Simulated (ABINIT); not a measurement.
# TePb (Pm-3m) in ABINIT: a series of runs, part 2 of 2

ABINIT 10.8.3 (patched build). The steps go on from the part before.

**4. Equation of state, LDA, spin-orbit coupling, no magnetisation**

File run.abi:

```
ndtset 7
getwfk -1
scalecart1 3*0.9795861087
scalecart2 3*0.9864848297
scalecart3 3*0.9932883884
scalecart4 3*1.0000000000
scalecart5 3*1.0066227096
scalecart6 3*1.0131594038
scalecart7 3*1.0196128224

pp_dirpath "./"
pseudos "Pb.LDA_PW-JTH_sp.xml, Te.LDA_PW-JTH.xml"

acell 4.002287 4.002287 4.002287 Angstrom
rprim
     1.0000000000     0.0000000000     0.0000000000
     0.0000000000     1.0000000000     0.0000000000
     0.0000000000     0.0000000000     1.0000000000
ntypat 2
znucl 82 52
natom 2
typat 1 2
xred
     0.0000000000     0.0000000000     0.0000000000
     0.5000000000     0.5000000000     0.5000000000

ecut 15.0
pawecutdg 30.0

kptopt 4
ngkpt 7 7 7
nshiftk 1
shiftk 0.0 0.0 0.0

ixc 7

nband 18
occopt 3
tsmear 0.05 eV

nspinor 2
nspden 1
pawspnorb 1

nstep 100
tolvrs 1.0e-9

iomode 3
prtwf 1
prtden 0
prteig 0
prtebands 0
```

Potentials or basis: JTH PAW LDA v2.0 sp.

Run with:

```
> abinit run.abi > log 2>&1
```

run.abo:

```text
.Version 10.8.3 of ABINIT
 DATASET    1 : space group P4 3 2 (#207); Bravais cP (primitive cubic)
================================================================================
 Values of the parameters that define the memory need for DATASET  1.
     intxc =       0    ionmov =       0      iscf =      17    lmnmax =      13
     lnmax =       5     mgfft =      27  mpssoang =       3    mqgrid =    3001
     natom =       2  nloc_mem =       2    nspden =       1   nspinor =       2
    nsppol =       1      nsym =      24    n1xccc =       1    ntypat =       2
    occopt =       3   xclevel =       1
       mpw =        1145          nfft =       19683          nkpt =          21
 PAW method is used; the additional fine FFT grid is defined by:
   mgfftf=        40    nfftf =     64000
================================================================================
================================================================================
[... 71 lines left out ...]
 DATASET    7 : space group P4 3 2 (#207); Bravais cP (primitive cubic)
================================================================================
 Values of the parameters that define the memory need for DATASET  7.
     intxc =       0    ionmov =       0      iscf =      17    lmnmax =      13
     lnmax =       5     mgfft =      30  mpssoang =       3    mqgrid =    3001
     natom =       2  nloc_mem =       2    nspden =       1   nspinor =       2
    nsppol =       1      nsym =      24    n1xccc =       1    ntypat =       2
    occopt =       3   xclevel =       1
       mpw =        1309          nfft =       27000          nkpt =          21
 PAW method is used; the additional fine FFT grid is defined by:
   mgfftf=        40    nfftf =     64000
================================================================================
================================================================================

--------------------------------------------------------------------------------
------------- Echo of variables that govern the present computation ------------
--------------------------------------------------------------------------------
 -outvars: echo values of preprocessed input variables --------
            acell      7.5632263073E+00  7.5632263073E+00  7.5632263073E+00 Bohr
              amu      2.07200000E+02  1.27600000E+02
             ecut      1.50000000E+01 Hartree
           getwfk          -1
              ixc           7
           jdtset        1    2    3    4    5    6    7
           kptopt           4
         kptrlatt        7    0    0      0    7    0      0    0    7
          kptrlen1     5.18618200E+01
          kptrlen2     5.22270561E+01
          kptrlen3     5.25872541E+01
          kptrlen4     5.29425842E+01
          kptrlen5     5.32932075E+01
          kptrlen6     5.36392770E+01
          kptrlen7     5.39809377E+01
            natom           2
            nband          18
           ndtset           7
            ngfft1         27      27      27
            ngfft2         30      30      30
            ngfft3         30      30      30
            ngfft4         30      30      30
            ngfft5         30      30      30
            ngfft6         30      30      30
            ngfft7         30      30      30
          ngfftdg          40      40      40
             nkpt          21
          nspinor           2
            nstep         100
             nsym          24
           ntypat           2
           occopt           3
[... 39 lines left out ...]
                       2.0011435000E+00  2.0011435000E+00  2.0011435000E+00
           xangst5     0.0000000000E+00  0.0000000000E+00  0.0000000000E+00
                       2.0143964923E+00  2.0143964923E+00  2.0143964923E+00
           xangst6     0.0000000000E+00  0.0000000000E+00  0.0000000000E+00
                       2.0274773554E+00  2.0274773554E+00  2.0274773554E+00
           xangst7     0.0000000000E+00  0.0000000000E+00  0.0000000000E+00
                       2.0403915721E+00  2.0403915721E+00  2.0403915721E+00
            xcart1     0.0000000000E+00  0.0000000000E+00  0.0000000000E+00
                       3.7044157138E+00  3.7044157138E+00  3.7044157138E+00
            xcart2     0.0000000000E+00  0.0000000000E+00  0.0000000000E+00
                       3.7305040079E+00  3.7305040079E+00  3.7305040079E+00
            xcart3     0.0000000000E+00  0.0000000000E+00  0.0000000000E+00
                       3.7562324349E+00  3.7562324349E+00  3.7562324349E+00
            xcart4     0.0000000000E+00  0.0000000000E+00  0.0000000000E+00
                       3.7816131536E+00  3.7816131536E+00  3.7816131536E+00
            xcart5     0.0000000000E+00  0.0000000000E+00  0.0000000000E+00
                       3.8066576794E+00  3.8066576794E+00  3.8066576794E+00
            xcart6     0.0000000000E+00  0.0000000000E+00  0.0000000000E+00
                       3.8313769281E+00  3.8313769281E+00  3.8313769281E+00
            xcart7     0.0000000000E+00  0.0000000000E+00  0.0000000000E+00
                       3.8557812608E+00  3.8557812608E+00  3.8557812608E+00
             xred      0.0000000000E+00  0.0000000000E+00  0.0000000000E+00
                       5.0000000000E-01  5.0000000000E-01  5.0000000000E-01
            znucl       82.00000   52.00000

================================================================================

 chkinp: Checking input parameters for consistency, jdtset=   1.

 chkinp: Checking input parameters for consistency, jdtset=   2.
[... 40 lines left out ...]
 getcut: wavevector=  0.0000  0.0000  0.0000  ngfft=  40  40  40
         ecut(hartree)=     30.000   => boxcut(ratio)=   2.18970

--- Pseudopotential description ------------------------------------------------
- pspini: atom type   1  psp file is ./Pb.LDA_PW-JTH_sp.xml
 Pseudopotential format is: paw10
 basis_size (lnmax)=  5 (lmn_size= 13), orbitals=   0   0   1   1   2
 Spheres core radius: rc_sph= 2.91365156
 Shapefunction is SIN type: shapef(r)=[sin(pi*r/rshp)/(pi*r/rshp)]**2
 Radius for shape functions =  2.21205640
 Compensation charge density is not taken into account in XC energy/potential

- pspini: atom type   2  psp file is ./Te.LDA_PW-JTH.xml
 Pseudopotential format is: paw10
 basis_size (lnmax)=  4 (lmn_size=  8), orbitals=   0   0   1   1
 Spheres core radius: rc_sph= 2.31107438
 Shapefunction is SIN type: shapef(r)=[sin(pi*r/rshp)/(pi*r/rshp)]**2
 Radius for shape functions =  2.10488624
 Compensation charge density is not taken into account in XC energy/potential

   1.48860783E+03                                ecore*ucvol(ha*bohr**3)
--------------------------------------------------------------------------------

[... 1284 lines left out ...]
-Cartesian components of stress tensor (GPa)         [Pressure= -5.6376E+00 GPa]
- sigma(1 1)=  5.63764245E+00  sigma(3 2)=  0.00000000E+00
- sigma(2 2)=  5.63764245E+00  sigma(3 1)=  0.00000000E+00
- sigma(3 3)=  5.63764245E+00  sigma(2 1)=  0.00000000E+00

== END DATASET(S) ==============================================================
================================================================================

 -outvars: echo values of variables after computation  --------
            acell      7.5632263073E+00  7.5632263073E+00  7.5632263073E+00 Bohr
           etotal1    -1.2234881678E+01
           etotal2    -1.2234232299E+01
           etotal3    -1.2233342023E+01
           etotal4    -1.2232238737E+01
           etotal5    -1.2230950124E+01
           etotal6    -1.2229498220E+01
           etotal7    -1.2227905836E+01
            fcart1    -0.0000000000E+00 -0.0000000000E+00 -0.0000000000E+00
                      -0.0000000000E+00 -0.0000000000E+00 -0.0000000000E+00
            fcart2    -0.0000000000E+00 -0.0000000000E+00 -0.0000000000E+00
                      -0.0000000000E+00 -0.0000000000E+00 -0.0000000000E+00
            fcart3    -0.0000000000E+00 -0.0000000000E+00 -0.0000000000E+00
                      -0.0000000000E+00 -0.0000000000E+00 -0.0000000000E+00
            fcart4    -0.0000000000E+00 -0.0000000000E+00 -0.0000000000E+00
                      -0.0000000000E+00 -0.0000000000E+00 -0.0000000000E+00
            fcart5    -0.0000000000E+00 -0.0000000000E+00 -0.0000000000E+00
                      -0.0000000000E+00 -0.0000000000E+00 -0.0000000000E+00
[... 38 lines left out ...]
                       0.0000000000E+00  0.0000000000E+00  0.0000000000E+00
           xangst1     0.0000000000E+00  0.0000000000E+00  0.0000000000E+00
                       1.9602923741E+00  1.9602923741E+00  1.9602923741E+00
           xangst2     0.0000000000E+00  0.0000000000E+00  0.0000000000E+00
                       1.9740977048E+00  1.9740977048E+00  1.9740977048E+00
           xangst3     0.0000000000E+00  0.0000000000E+00  0.0000000000E+00
                       1.9877126021E+00  1.9877126021E+00  1.9877126021E+00
           xangst4     0.0000000000E+00  0.0000000000E+00  0.0000000000E+00
                       2.0011435000E+00  2.0011435000E+00  2.0011435000E+00
           xangst5     0.0000000000E+00  0.0000000000E+00  0.0000000000E+00
                       2.0143964923E+00  2.0143964923E+00  2.0143964923E+00
           xangst6     0.0000000000E+00  0.0000000000E+00  0.0000000000E+00
                       2.0274773554E+00  2.0274773554E+00  2.0274773554E+00
           xangst7     0.0000000000E+00  0.0000000000E+00  0.0000000000E+00
                       2.0403915721E+00  2.0403915721E+00  2.0403915721E+00
             xred      0.0000000000E+00  0.0000000000E+00  0.0000000000E+00
                       5.0000000000E-01  5.0000000000E-01  5.0000000000E-01
 Calculation completed.
```

Hardware: 1 thread of Arm Neoverse V1, shared host.

Results:

```
Equilibrium volume : 29.06 Å³/atom (rough: see the caveat)
Bulk modulus       : 53 GPa (rough)
```

Energy against volume, from the lowest point:
| volume (Å³/atom) | energy (meV/atom) |
| --- | --- |
| 30.132 | 0.00 |
| 30.773 | 8.84 |
| 31.414 | 20.95 |
| 32.055 | 35.96 |
| 32.696 | 53.49 |
| 33.337 | 73.25 |
| 33.978 | 94.91 |

Caveat: pressures at fixed basis lie under the slope of the energies; the minimum lies near or beyond the end of the volumes run; this set keeps more shells in the core, which shifts pressures and gaps.
